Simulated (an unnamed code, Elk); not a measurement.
# Spin spirals in Gd (Im-3m)

Geometry: a structure as deposited in COD; nothing is relaxed.

Common settings: PBE, 12×12×12 k mesh, Fermi–Dirac smearing of 0.03 eV. PAW means the unnamed code on its default frozen-core files; LAPW is all-electron LAPW in the unnamed code; Elk is version 11.2.3 with local patches, all-electron APW+lo. Site moments are integrated in spheres about the atoms, whose radii differ between the methods.

The reference run was typed so:

```yaml
crystal:
  lattice:
    - [-2.025, 2.025, 2.025]
    - [2.025, -2.025, 2.025]
    - [2.025, 2.025, -2.025]
  atoms:
    - { symbol: Gd, position: [0.0, 0.0, 0.0], spin: 7.4, spin_axis: [1.0, 0.0, 0.0] }
magnetization:
  noncollinear: true
  spin_spiral: { q: [0.0, 0.0, 0.0] }
kpoints:
  mp_grid: { grid: [12, 12, 12] }
scf:
  occupations: { method: fermi_dirac, width: 0.03 }
hamiltonian:
  xc: pbe
  pseudopotentials: { kind: paw }
output:
  eigenvalues: false
```

Command: `dft run input.yaml --threads 2 --pin off --max-ram 5120MiB --backend cpu --events-out ev --progress --plain --runs-dir out`

The input for «spiral at 0.833 of the way from Γ to H» by LAPW differs from it in these lines, output keys apart:

```diff
-  spin_spiral: { q: [0.0, 0.0, 0.0] }
+  spin_spiral: { q: [0.4166666667, -0.4166666667, 0.4166666667] }
-  mp_grid: { grid: [12, 12, 12] }
+  mp_grid: { grid: [12, 12, 12], shift: [0.5, 0.5, 0.5] }
-  pseudopotentials: { kind: paw }
+  pseudopotentials: { kind: all_electron, lapw: { basis_error: 0.001 } }
```

Flat spirals without spin–orbit coupling: moments start in the xy plane and turn about z by q·R from cell to cell, and their directions inside a cell are free. q runs from Γ to H = (0.500, -0.500, 0.500) in reciprocal cell vectors. Energies count from each method's run at q = 0. Each q is a vector of the k mesh, and the mesh is shifted by q/2 where needed, so that both spin components are sampled on the same points as at q = 0. In the unnamed code a GGA is taken by the program's default for non-collinear spins.

Q: Where along the line is the energy lowest?

A: The lowest point lies at 0.500 of the way, 7.2 meV/cell under q = 0, so a modulated state wins along this line.
```tsv
fraction of Γ–H	|q| (1/Å)	ΔF PAW (meV/cell)	ΔF LAPW (meV/cell)	ΔF Elk (meV/cell)	largest moment, PAW (μB)
0.000	0.000	0.0	0.0	0.0	7.36
0.167	0.259	+4.2	–	–	7.36
0.333	0.517	+1.7	–	+11.3	7.38
0.500	0.776	-7.2	–	–	7.37
0.667	1.034	-5.8	-5.9	+19.3	7.30
0.833	1.293	+10.6	+10.2	–	7.17
1.000	1.551	+24.5	–	–	7.09
```

Q: A further pair of PAW runs: cone of 15 degrees at 0.167 of the way from Γ to H (directions held, energy taken at the target), against the same at q = 0. What is the energy difference?

A: +0.3 meV/cell, with a largest moment of 7.36 μB.

Elk makes no search for lower states. Without U a semilocal functional puts the f levels too near the Fermi level, which can change moments and the order of magnetic states; site and cell moments are spin moments. Spin–orbit coupling is left out although heavy atoms are present. In at least one run the program's final test of stability wasn't made or came to no verdict. With open f shells a run can end in a state that isn't the lowest. These are results for the start and cell typed. The real compound can order otherwise, in a larger cell, or not at all, since semilocal functionals without spin fluctuations often overstate magnetism; near a collapse of the moment, mesh and smearing move it by tens of per cent.

Wall-clock times: unnamed code (12 runs), 21 s to 11 min each. They ran on 2 threads of Arm Neoverse V2. Each time covers all that its run computed. The hosts were shared with other jobs. The unnamed code was a development build.
